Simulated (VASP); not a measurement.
# Si (I4/mmm) in VASP: further runs

Runs on Si. Level: PBE+D3(BJ). Tasks: single point.

All numbers are computed with VASP 6.6.1; they aren't measurements. Logs are shortened: lines on timing, memory, paths and dates and some standing lists are left out, and cuts for length are marked.

## (1) The cell of the first run

It takes space group I4/mmm (No. 139, tetragonal). Conventional cell: a = 2.567 Å, b = 2.567 Å, c = 4.013 Å, α = 90.00°, β = 90.00°, γ = 90.00°. Within 3.4 Å of Si (site symmetry 4/mmm) lie 12 Si at 2.57 to 2.71 Å.

## (2) Single point, PBE+D3(BJ) (strain -0.050 along x and y, +0.050 along z)

INCAR

```
SYSTEM = Si
PREC = Accurate
ENCUT = 520
EDIFF = 1E-6
ISMEAR = 0
SIGMA = 0.15
LREAL = .False.
LASPH = .True.
NELM = 100
ALGO = Normal
ISIF = 2
LWAVE = .False.
LCHARG = .True.
GGA = PE
IVDW = 12
LELF = .True.
LVHAR = .True.
NBANDS = 8
```

KPOINTS

```
Automatic mesh
0
Gamma
  22 22 22
  0 0 0
```

POSCAR

```
Si
1.0
    0.0000000000      1.8152890139      2.0063720679
    1.8152890139      0.0000000000      2.0063720679
    1.8152890139      1.8152890139      0.0000000000
Si
1
Direct
    0.0000000000      0.0000000000      0.0000000000
```

Potentials or basis: VASP PAW PBE potentials, release 64 (Si).

On the command line:

```bash
$ cat potpaw_PBE.64/Si/POTCAR > POTCAR
$ mpirun -np 1 vasp_std > vasp.out
```

OUTCAR:

```text
SYSTEM = Si
   PREC = Accurate
   ENCUT = 520
   EDIFF = 1E-6
   ISMEAR = 0
   LREAL = .False.
   LASPH = .True.
   NELM = 100
   ISIF = 2
   GGA = PE
   IVDW = 12
 IVDW          = 12

 ion  position               nearest neighbor table
   1  0.000  0.000  0.000-

  LATTYP: Found a body centered tetragonal cell.
 ALAT       =     2.5672063431
 C/A-ratio  =     1.5630781478

  Lattice vectors:

 A1 = (  -1.8152890139,   0.0000000000,   2.0063720679)
 A2 = (   1.8152890139,   0.0000000000,   2.0063720679)
 A3 = (   0.0000000000,   1.8152890139,  -2.0063720679)

Analysis of symmetry for initial positions (statically):
=====================================================================
 Subroutine PRICEL returns:
 Original cell was already a primitive cell.

 Routine SETGRP: Setting up the symmetry group for a
 body centered tetragonal supercell.

 Subroutine GETGRP returns: Found 16 space group operations
 (whereof 16 operations were pure point group operations)
 out of a pool of 16 trial point group operations.

The static configuration has the point symmetry D_4h.

Analysis of symmetry for dynamics (positions and initial velocities):
=====================================================================
 Subroutine PRICEL returns:
 Original cell was already a primitive cell.

 Routine SETGRP: Setting up the symmetry group for a
 body centered tetragonal supercell.

 Subroutine GETGRP returns: Found 16 space group operations
 (whereof 16 operations were pure point group operations)
 out of a pool of 16 trial point group operations.

The dynamic configuration has the point symmetry D_4h.

 Subroutine INISYM returns: Found 16 space group operations
 (whereof 16 operations are pure point group operations),
 and found     1 'primitive' translations

----------------------------------------------------------------------------------------

                                     Primitive cell

  volume of cell :      13.2231

  direct lattice vectors                    reciprocal lattice vectors
     0.000000000  1.815289014  2.006372068    -0.275438234  0.275438234  0.249206021
     1.815289014  0.000000000  2.006372068     0.275438234 -0.275438234  0.249206021
     1.815289014  1.815289014  0.000000000     0.275438234  0.275438234 -0.249206021

  length of vectors
     2.705698261  2.705698261  2.567206343     0.462424137  0.462424137  0.462424137

  position of ions in fractional coordinates (direct lattice)
     0.000000000  0.000000000  0.000000000

  ion indices of the primitive-cell ions
   primitive index   ion index
                 1           1

----------------------------------------------------------------------------------------

 KPOINTS: Automatic mesh

Automatic generation of k-mesh.
 Grid dimensions read from file:
 generate k-points for:   22   22   22

 Generating k-lattice:

  Cartesian coordinates                     Fractional coordinates (reciprocal lattice)
    -0.012519920  0.012519920  0.011327546     0.045454545  0.000000000  0.000000000
     0.012519920 -0.012519920  0.011327546     0.000000000  0.045454545  0.000000000
     0.012519920  0.012519920 -0.011327546     0.000000000  0.000000000  0.045454545

  Length of vectors
     0.021019279  0.021019279  0.021019279

  Shift w.r.t. Gamma in fractional coordinates (k-lattice)
     0.000000000  0.000000000  0.000000000

 Subroutine IBZKPT returns following result:
 ===========================================

 Found    834 irreducible k-points:

 Following reciprocal coordinates:
            Coordinates               Weight
  0.000000  0.000000  0.000000      1.000000
  0.045455  0.000000  0.000000      8.000000
  0.090909  0.000000  0.000000      8.000000
  0.136364  0.000000  0.000000      8.000000
  0.181818 -0.000000  0.000000      8.000000
  0.227273 -0.000000  0.000000      8.000000
[... 16 lines left out ...]
  0.500000  0.045455  0.000000      8.000000
 -0.454545  0.045455  0.000000      8.000000
 [... further k-points ...]
   k-points           NKPTS =    834   k-points in BZ     NKDIM =    834   number of bands    NBANDS=      8
   number of dos      NEDOS =    301   number of ions     NIONS =      1
   total plane-waves  NPLWV =   8000
   dimension x,y,z NGX =    20 NGY =   20 NGZ =   20
   dimension x,y,z NGXF=    40 NGYF=   40 NGZF=   40
   ions per type =               1
   NGX,Y,Z   is equivalent  to a cutoff of  12.29, 12.29, 12.95 a.u.
   NGXF,Y,Z  is equivalent  to a cutoff of  24.58, 24.58, 25.90 a.u.
 SYSTEM =  Si
   PREC   = accura    normal or accurate (medium, high low for compatibility)
   ISTART =      0    job   : 0-new  1-cont  2-samecut
   ICHARG =      2    charge: 1-file 2-atom 10-const
   ISPIN  =      1    spin polarized calculation?
   LNONCOLLINEAR =      F non collinear calculations
   LSORBIT =      F    spin-orbit coupling
   LASPH  =      T    aspherical Exc in radial PAW
   ENCUT  =  520.0 eV  38.22 Ry    6.18 a.u.   5.03  5.03  4.77*2*pi/ulx,y,z
   NELM   =    100;   NELMIN=  2; NELMDL= -5     # of ELM steps
   EDIFF  = 0.1E-05   stopping-criterion for ELM
   LREAL  =      F    real-space projection
   EDIFFG = 0.1E-04   stopping-criterion for IOM
   NSW    =      0    number of steps for IOM
   IBRION =     -1    ionic relax: 0-MD 1-quasi-New 2-CG
   NFREE  =      0    steps in history (QN), initial steepest desc. (CG)
   ISIF   =      2    stress and relaxation
   ISYM   =      2    0-nonsym 1-usesym 2-fastsym
   POTIM  = 0.5000    time-step for ionic-motion
   TEBEG  =    0.0;   TEEND  =   0.0 temperature during run
   PSTRESS=    0.0 pullay stress
   NELECT =       4.0000    total number of electrons
   NUPDOWN=      -1.0000    fix difference up-down
   EMIN   =  10.00;   EMAX   =-10.00  energy-range for DOS
   EFERMI =   0.00;   METHOD = LEGACY
   ISMEAR =     0;   SIGMA  =   0.15  broadening in eV -4-tet -1-fermi 0-gaus
   EFERMI_NEDOS =   21; number of points for ismear=-14 and -15
   IALGO  =     38    algorithm
   IMIX   =      4    mixing-type and parameters
     AMIX     =   0.40;   BMIX     =  1.00
     AMIX_MAG =   1.60;   BMIX_MAG =  1.00
  volume/ion in A,a.u.               =      13.22        89.23
  Fermi-wavevector in a.u.,A,eV,Ry     =   1.098965  2.076743 16.432080  1.207724
  Thomas-Fermi vector in A             =   2.235351
   LORBIT       =      0    0 simple, 1 ext, 2 COOP (PROOUT), +10 PAW based schemes
   GGA     = PE    functional components
   LHFCALC =     F    Hartree Fock is set to
   AEXX    =    0.0000 exact exchange contribution
   IVDW    =    12    specifies the selected vdW correction
   LEPSILON=     F    determine dielectric tensor
   LRPA    =     F    only Hartree local field effects (RPA)
 non-spin polarized calculation
 Gauss-broadening in eV      SIGMA  =   0.15
  energy-cutoff  :      520.00
  volume of cell :       13.22
 maximum number of plane-waves:       370
   NGX = 11   NGY = 11   NGZ =  9

 number of electron       4.0000000 magnetization

 Free energy of the ion-electron system (eV)
  ---------------------------------------------------
  ext. energy  EPLUGINS =         0.00000000
  ---------------------------------------------------
  free energy    TOTEN  =        -4.86093348 eV

  energy without entropy =       -4.85694231  energy(sigma->0) =       -4.85893790

 E-fermi :  11.4405     XC(G=0): -11.5614

 val. band max:       11.4323785742   @ k =  -0.4091   0.3636   0.2273
 cond. band min:      11.4411839637   @ k =  -0.0909   0.4091   0.3182
 fundamental gap:      0.0088053895
 Fermi energy:        11.4404633328

 k-point     1 :       0.0000    0.0000    0.0000
  band No.  band energies     occupation
      1      -3.9109      2.00000
      2      22.8749      0.00000
      3      23.6712      0.00000
      4      23.6915      0.00000
      5      23.6915      0.00000
      6      24.3059      0.00000
      7      24.3059      0.00000
      8      28.1937      0.00000

 k-point     2 :       0.0455    0.0000    0.0000
  band No.  band energies     occupation
      1      -3.8467      2.00000
      2      21.7710      0.00000
      3      22.8380      0.00000
      4      23.2940      0.00000
      5      24.3410      0.00000
      6      24.8019      0.00000
      7      25.0100      0.00000
      8      27.9697      0.00000

 k-point     3 :       0.0909    0.0000    0.0000
  band No.  band energies     occupation
      1      -3.6540      2.00000
      2      19.8867      0.00000
      3      22.0242      0.00000
      4      22.7898      0.00000
      5      25.0118      0.00000
      6      25.4053      0.00000
      7      25.5943      0.00000
      8      27.6345      0.00000

 k-point     4 :       0.1364    0.0000    0.0000
  band No.  band energies     occupation
      1      -3.3333      2.00000
      2      17.8476      0.00000
      3      21.3431      0.00000
      4      22.3711      0.00000
      5      24.9194      0.00000
      6      25.6199      0.00000
      7      26.4580      0.00000
      8      27.8777      0.00000

 k-point     5 :       0.1818   -0.0000    0.0000
  band No.  band energies     occupation
      1      -2.8853      2.00000
      2      15.8023      0.00000
      3      20.7669      0.00000
      4      22.0535      0.00000
      5      24.3088      0.00000
      6      25.6394      0.00000
      7      27.2421      0.00000
      8      28.8116      0.00000

 k-point     6 :       0.2273   -0.0000    0.0000
  band No.  band energies     occupation
      1      -2.3107      2.00000
      2      13.8047      0.00000
      3      20.2899      0.00000
      4      21.8399      0.00000
      5      23.5716      0.00000
      6      25.6037      0.00000
      7      27.4342      0.00000
      8      29.8982      0.00000

 k-point     7 :       0.2727    0.0000    0.0000
  band No.  band energies     occupation
      1      -1.6107      2.00000
      2      11.8807      0.00003
      3      19.9091      0.00000
      4      21.7297      0.00000
      5      22.8548      0.00000
      6      25.5991      0.00000
      7      26.8234      0.00000
      8      30.7141      0.00000
[... 133 lines left out ...]
 k-point    20 :       0.3636    0.0455    0.0000
  band No.  band energies     occupation
      1      -0.1991      2.00000
      2       9.0678      2.00000
      3      19.2741      0.00000
      4      20.8710      0.00000
      5      21.5932      0.00000
      6      25.5703      0.00000
      7      26.4839      0.00000
      8      30.8229      0.00000

 k-point    21 :       0.4091    0.0455    0.0000
  band No.  band energies     occupation
      1       0.8172      2.00000
      2       7.3902      2.00000
      3      18.8236      0.00000
      4      21.0371      0.00000
      5      21.4998      0.00000
      6      25.6872      0.00000
      7      25.7319      0.00000
      8      30.0474      0.00000

 k-point    22 :       0.4545    0.0455    0.0000
  band No.  band energies     occupation
      1       1.9519      2.00000
      2       5.8195      2.00000
      3      18.4512      0.00000
      4      21.2988      0.00000
      5      21.5340      0.00000
      6      25.0775      0.00000
      7      25.8829      0.00000
      8      29.3741      0.00000

 k-point    23 :       0.5000    0.0455    0.0000
  band No.  band energies     occupation
      1       3.1926      2.00000
      2       4.3699      2.00000
      3      18.1695      0.00000
      4      21.6416      0.00000
      5      21.6857      0.00000
      6      24.5476      0.00000
      7      26.1268      0.00000
      8      28.8600      0.00000

 k-point    24 :      -0.4545    0.0455    0.0000
  band No.  band energies     occupation
      1       2.9846      2.00000
      2       4.5972      2.00000
      3      17.9863      0.00000
      4      21.9482      0.00000
      5      22.0292      0.00000
      6      24.1834      0.00000
      7      26.3458      0.00000
      8      28.5863      0.00000

 [... further k-points ...]

------------------------ aborting loop because EDIFF is reached ----------------------------------------

 Edisp (eV)   -0.47032

 E8    (eV) :    -0.1924

  FORCE on cell =-STRESS in cart. coord.  units (eV):
  Direction    XX          YY          ZZ          XY          YZ          ZX
  --------------------------------------------------------------------------------------
  -------------------------------------------------------------------------------------
  Total       0.31026     0.31026     0.32023     0.00000     0.00000    -0.00000
  in kB      37.59324    37.59324    38.80026     0.00000     0.00000    -0.00000
  external pressure =       38.00 kB  Pullay stress =        0.00 kB

 VOLUME and BASIS-vectors are now :
 -----------------------------------------------------------------------------
  energy-cutoff  :      520.00
  volume of cell :       13.22
      direct lattice vectors                 reciprocal lattice vectors
     0.000000000  1.815289014  2.006372068    -0.275438234  0.275438234  0.249206021
     1.815289014  0.000000000  2.006372068     0.275438234 -0.275438234  0.249206021
     1.815289014  1.815289014  0.000000000     0.275438234  0.275438234 -0.249206021

 POSITION                                       TOTAL-FORCE (eV/Angst)
 -----------------------------------------------------------------------------------
      0.00000      0.00000      0.00000         0.000000     -0.000000      0.000000
 -----------------------------------------------------------------------------------
    total drift:                                0.000000      0.000000     -0.000000

  FREE ENERGIE OF THE ION-ELECTRON SYSTEM (eV)
  ---------------------------------------------------
  free  energy   TOTEN  =        -5.3312579054 eV

  energy  without entropy=       -5.3272667308  energy(sigma->0) =       -5.32926232
```

Run time: 22 s. Hardware: 1 thread of Intel Xeon 6975P-C (Granite Rapids), shared host; peak memory 0.19 GiB.

Results:

```yaml
Free_energy: -5.3313 eV
Pressure: 3.8 GPa
Band_gap_on_the_k_mesh: zero (band 2 reaches 22.87 eV, above the bottom of band 3 at 7.42 eV)
Dispersion_energy_per_atom: -0.470 eV
```

Stress tensor (GPa, compression positive):
```
3.76 0.00 0.00
0.00 3.76 0.00
0.00 0.00 3.88
```

Caveat: the cell differs from its parent crystal (strain -0.050 along x and y, +0.050 along z); pairwise dispersion overbinds metals, which lowers pressure and volume.

## (3) Single point, PBE+D3(BJ) (strain +0.000 along x and y, -0.050 along z)

INCAR

```
SYSTEM = Si
ALGO = Normal ; EDIFF = 1E-6
ENCUT = 520 ; GGA = PE
ISIF = 2 ; ISMEAR = 0
IVDW = 12 ; LASPH = .TRUE.
LCHARG = .FALSE. ; LREAL = .FALSE.
LWAVE = .FALSE. ; NBANDS = 8
NELM = 80 ; PREC = Accurate
SIGMA = 0.15
```

KPOINTS

```
k-points
0
G
  22 22 22
  0 0 0
```

POSCAR

```
Si
1.0
    0.0000000000      1.9108305409      1.8152890139
    1.9108305409      0.0000000000      1.8152890139
    1.9108305409      1.9108305409      0.0000000000
Si
1
Direct
    0.0000000000      0.0000000000      0.0000000000
```

Potentials or basis: VASP PAW PBE potentials, release 64 (Si).

On the command line:

```bash
$ cat potpaw_PBE.64/Si/POTCAR > POTCAR
$ mpirun -np 1 vasp_std > vasp.out
```

It took 22 s on 1 thread of Intel Xeon 6975P-C (Granite Rapids), shared host; peak memory 0.19 GiB.

Results (log left out):

```
Free energy                : -5.3294 eV
Pressure                   : 2.9 GPa
Band gap on the k mesh     : zero (band 2 reaches 23.45 eV, above the bottom of band 3 at 7.91 eV)
Dispersion energy per atom : -0.469 eV
```

Stress tensor (GPa, compression positive):
```
3.11 0.00 0.00
0.00 3.11 0.00
0.00 0.00 2.51
```

Levels at points of the mesh, in eV from the Fermi level:
```
           k point  band 1  band 2  band 3  band 4  band 5
(0.00, 0.00, 0.00)  -15.33   12.05   12.05   12.13   12.26
(0.50, 0.00, 0.00)   -7.90   -7.57    8.70    9.90   10.44
(0.50, 0.50, 0.00)   -5.28   -3.74    2.73    2.73    3.80
(0.50, 0.00, 0.50)   -6.08   -5.03    3.56    4.05    4.45
```

Caveat: the cell differs from its parent crystal (strain +0.000 along x and y, -0.050 along z); pairwise dispersion overbinds metals, which lowers pressure and volume.

## (4) Single point, PBE+D3(BJ) (strain +0.050 along x and y, -0.050 along z)

INCAR

```
SYSTEM = Si
  PREC = Accurate
  ENCUT = 520
  EDIFF = 1E-6
  ISMEAR = 0
  SIGMA = 0.15
  LREAL = .FALSE.
  LASPH = .TRUE.
  NELM = 100
  ALGO = Normal
  ISIF = 2
  LWAVE = .FALSE.
  LCHARG = .FALSE.
  GGA = PE
  IVDW = 12
  NBANDS = 8
```

KPOINTS

```
Automatic mesh
0
G
  22 22 22
  0 0 0
```

POSCAR

```
Si
1.0
    0.0000000000      2.0063720679      1.8152890139
    2.0063720679      0.0000000000      1.8152890139
    2.0063720679      2.0063720679      0.0000000000
Si
1
Direct
    0.0000000000      0.0000000000      0.0000000000
```

On the command line:

```bash
$ cat potpaw_PBE.64/Si/POTCAR > POTCAR
$ mpirun -np 1 vasp_std > vasp.out
```

Run time: 25 s. Hardware: 1 thread of Intel Xeon 6975P-C (Granite Rapids), shared host; peak memory 0.2 GiB.

Results (log left out):

```
Free energy                : -5.3182 eV
Pressure                   : -5.4 GPa
Band gap on the k mesh     : zero (band 2 reaches 20.93 eV, above the bottom of band 3 at 6.56 eV)
Dispersion energy per atom : -0.424 eV
```

Stress tensor (GPa, compression positive):
```
-4.75  0.00  0.00
 0.00 -4.75  0.00
 0.00  0.00 -6.73
```

Levels at points of the mesh, in eV from the Fermi level:
| k point | band 1 | band 2 | band 3 | band 4 | band 5 |
| --- | --- | --- | --- | --- | --- |
| (0.00, 0.00, 0.00) | -14.39 | 10.87 | 11.10 | 11.10 | 11.59 |
| (0.50, 0.00, 0.00) | -7.57 | -6.89 | 7.33 | 9.18 | 9.67 |
| (0.50, 0.50, 0.00) | -4.30 | -2.91 | 1.92 | 1.92 | 3.68 |
| (0.50, 0.00, 0.50) | -5.77 | -5.30 | 3.42 | 4.32 | 4.90 |

Caveat: the cell differs from its parent crystal (strain +0.050 along x and y, -0.050 along z); pairwise dispersion overbinds metals, which lowers pressure and volume.

## (5) The runs side by side

```csv
cell,gap on the mesh (eV),pressure (GPa)
"a = 2.706, b = 2.706, c = 2.567 Å, angles 61.7, 61.7, 56.6°, 1 atom",none,3.8
"a = 2.636, b = 2.636, c = 2.702 Å, angles 59.2, 59.2, 61.7°, 1 atom",none,2.9
"a = 2.706, b = 2.706, c = 2.837 Å, angles 58.4, 58.4, 63.2°, 1 atom",none,-5.4
```

Alike in all rows: task single point; level PBE+D3(BJ); potentials or basis VASP PAW PBE potentials, release 64 (Si); no spin polarisation; k mesh 22 × 22 × 22; cutoff (eV) 520; smearing gaussian 0.15 eV.

Caveats: pairwise dispersion overbinds metals, which lowers pressure and volume.

Total energies depend on the potentials used, so only differences within one code and one set of settings carry meaning.
